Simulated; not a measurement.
# TiAu: the effect of functional

The system is TiAu.

```xyz
2
Lattice="3.0450 0.0000 0.0000 -1.5225 2.6371 0.0000 0.0000 0.0000 4.6433" Properties=species:S:1:pos:R:3 pbc="T T T"
Au    0.0000    1.7581    2.3217
Ti    0.0000    0.0000    0.0000
```

Measurements of this composition are mostly on another form, of space group No. 51.

The cell isn't the ideal one: volume scaled by 1.06.

Alike in all runs:

```yaml
Program: an electronic-structure code
Task: single point
Potentials_or_basis: built-in PAW
k_mesh: 10 × 10 × 6
Occupations: fermi-dirac, width 0.05 eV
Spin: no spin polarisation
```

```csv
functional,cutoff,pressure (GPa)
LDA,420 eV (not typed: the program's choice for these potentials),-16.6
PBEsol,420 eV (not typed: the program's choice for these potentials),-12.9
r2SCAN,500 eV (not typed: the program's choice for these potentials),?
```

What does the run with functional r2SCAN give?

Pressure -9.7 GPa.

Caveats: the PAW data sets come from PBE, with cores solved anew for the run's functional, which leaves a small shift of forces and pressure.

Wall-clock times with 2 atoms in the input: LDA single point, 3.2 s; PBEsol single point, 4.1 s; r2SCAN single point, 8 s. They ran on 2 threads of Intel Xeon at 2.5 GHz (Skylake/Cascade Lake). Each time covers all that its run computed. The hosts were shared with other jobs. The program was a development build.
